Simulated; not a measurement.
# GaN: from supercell energies to defect levels (As on the N site)

These are results of an electronic-structure code, DFT PBE, scalar-relativistic, plane waves, PAW, not measurements. (420 eV cutoff, 2×2×2 k-mesh, shifted by half a step, Gaussian smearing of 0.01 eV, collinear spin in charge +1, -1 alone)

Host crystal, relaxed:

```
Ga N
1.0
     0.00000    2.27424    2.27424
     2.27424    0.00000    2.27424
     2.27424    2.27424    0.00000
Ga N
1 1
Cartesian
  0.0000 0.0000 0.0000
  3.4114 3.4114 3.4114
```

The As on the N site was set at (0.750, 0.750, 0.750) of the host cell, in a supercell of 32 sites (376 Å³), relaxed at fixed cell in each charge q, from a start with the atoms near it displaced at random. The host's Kohn–Sham gap is 1.54 eV and its static dielectric constant 11.0 (mean). For each charge: the supercell's free energy over the neutral one with q electrons exchanged at the valence band top, F(q) − F(0) + qE_v; the image-charge term; and the term that aligns the potential far from the defect with the host's.

```tsv
q	F(q) − F(0) + qE_v (eV)	image charge (eV)	alignment (eV)
+1	-0.755	0.262	0.381
0	0.000	0.000	0.000
-1	3.492	0.262	-0.662
```

**Question.** Add the terms and find the levels between neighbouring charges, ε(q/q′) = [A(q′) − A(q)]/(q − q′), with and without the two corrections.

**Answer.** A(q): -0.112 eV for +1, 0.000 eV for 0, 3.091 eV for -1.
```
 level corrected (eV over E_v) uncorrected (eV)
(+1/0)                     0.11              0.75
(0/-1)                     3.09              3.49
```

As a check, a point charge in a simple cubic cell of this volume has q²αe²/(2εL) = 0.257 q² eV (e² = 14.40 eV Å, α = 2.837, L = 7.22 Å); the shape of the real cell can change it somewhat. The term grows as q², so it pushes donor levels down and acceptor levels up. The program doubts the alignment for q = +1, -1, so levels beside it are uncertain by about that term.

**Question.** Which of these charges is lowest with the Fermi level at the valence band top, at mid-gap and at the conduction band bottom?

**Answer.** The line A(q) + qE_F that lies lowest gives the charge: +1 at E_F = 0.00 eV, 0 at E_F = 0.77 eV, 0 at E_F = 1.54 eV. (0/-1) falls outside this Kohn–Sham gap, so the change of charge isn't reached within it; the real gap is usually wider and may hold a localised level, while a level that comes from a carrier in the host's bands only marks the band edge and moves with it. In charge +1, -1 the cell has partly filled levels, from a carrier spread over the host's bands, a defect level that the small cell broadens into a band, or a degenerate defect level, so the levels beside it are doubtful. In charge -1 the extra carrier may sit in the host's bands, sampled away from their edge; a term of -1.55 eV would put the level beside it at that edge (it also undoes corrections that don't apply to a spread carrier) and isn't included above. Charges beyond those computed could lie lower near the band edges.

**Question.** The neutral defect forms at 3.05 eV with atoms taken from and returned to the elements. What are the formation energies at those three Fermi levels, and what share of sites would hold the defect at 1200 K with E_F at mid-gap, if the host still stood at that temperature?

**Answer.** E_f = E_f(0) + A(q) + qE_F = 2.94, 3.05, 3.05 eV. In the dilute limit the share is exp(−E_f/k_BT) = exp(−3.048/0.1034) = 1.6×10⁻¹³, leaving out degeneracy and vibrational entropy. Both elements stand at their elemental potentials, a limit that the host or competing compounds often put out of reach. The small cell and the narrow Kohn–Sham gap leave errors of tenths of an eV or more, which change the share by orders of magnitude.

This zinc-blende form isn't the usual stable structure of the compound.

Timing: 7 of the runs behind this (inputs of 2 to 32 atoms) needed 4 s to 3.7 min of wall time each (median 28 s), on 1 to 4 threads of Arm Neoverse V2 (where recorded). Among them: PBE single point, 6 s on 4 threads; PBE relaxation (3 runs), 66 s to 3.7 min each on 4 threads. Launch command of the longest: `dft run input.yaml --threads 4 --pin off --max-ram 10240MiB --backend cpu --events-out ev --progress --plain --runs-dir out`. This isn't a like-for-like benchmark. Some machines were shared, so the times are rough. The program was a development build.
